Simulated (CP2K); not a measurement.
## AlAs under changes of volume

One of the cells (22.675 Å³/atom); the others are scaled copies at fixed shape and fractional positions:

```xyz
2
Lattice="4.0028 0.0000 0.0000 2.0014 3.4665 0.0000 2.0014 1.1555 3.2683" Properties=species:S:1:pos:R:3 pbc="T T T"
As    6.0042    3.4665    2.4512
Al    0.0000    0.0000    0.0000
```

| Quantity | Value |
| --- | --- |
| Program | CP2K 2026.2 |
| Functional | LDA |
| Potentials or basis | GTH_POTENTIALS As GTH-PADE-q5, Al GTH-PADE-q3; TZVP-MOLOPT-PBE-GTH basis |
| Density cutoff | 6123 eV |
| k mesh | 8 × 8 × 8 |
| Occupations | fermi-dirac, width 0.05 eV |
| Spin | no spin polarisation |

| volume (Å³/atom) | energy over the lowest point (meV/atom) | pressure (GPa) | gap on the mesh (eV) |
| --- | --- | --- | --- |
| 21.314 | 9.03 | 3.4 | 1.30 |
| 21.768 | 2.11 | 1.6 | 1.34 |
| 22.221 | 0.00 | 0.0 | 1.37 |
| 22.675 | 2.22 | -1.5 | 1.41 |
| 23.128 | ? | ? | ? |
| 23.582 | 17.93 | -4.0 | 1.47 |
| 24.035 | 30.69 | -5.0 | 1.46 |

What does the run at 23.128 Å³/atom give?

Energy over the lowest point 8.32 meV/atom; pressure -2.8 GPa; gap on the mesh 1.44 eV.

Worked out: A Birch-Murnaghan fit of order 3 (a polynomial in V^(-2/3)) to the other rows has its minimum at 22.21 Å³/atom with B0 = V·E''(V) = 75 GPa and B' = 4.1. It gives 8.31 meV/atom at 23.128 Å³/atom, against the run's 8.32, and -dE/dV = -2.8 GPa, against -2.8. A parabola through the other rows of the gap, of slope 1.15 eV per unit of ln V there, gives 1.44 eV, against the run's 1.44.

Energies are extrapolated to zero smearing.

Caveats: the basis of atomic orbitals isn't converged, which shifts pressures, moduli and gaps.

A mesh can miss the band edges. Spin-orbit coupling on As is left out.

Time and hardware: 7 timed runs behind this (LDA single point; inputs of 2 atoms) took 12 to 16 s of wall time each (median 13 s), on one thread of AMD EPYC 9R45 (Zen 5). Launch command: `OMP_NUM_THREADS=1 cp2k.psmp -i alas_eos.inp -o alas_eos.out`. The hosts were shared, so the times are rough.
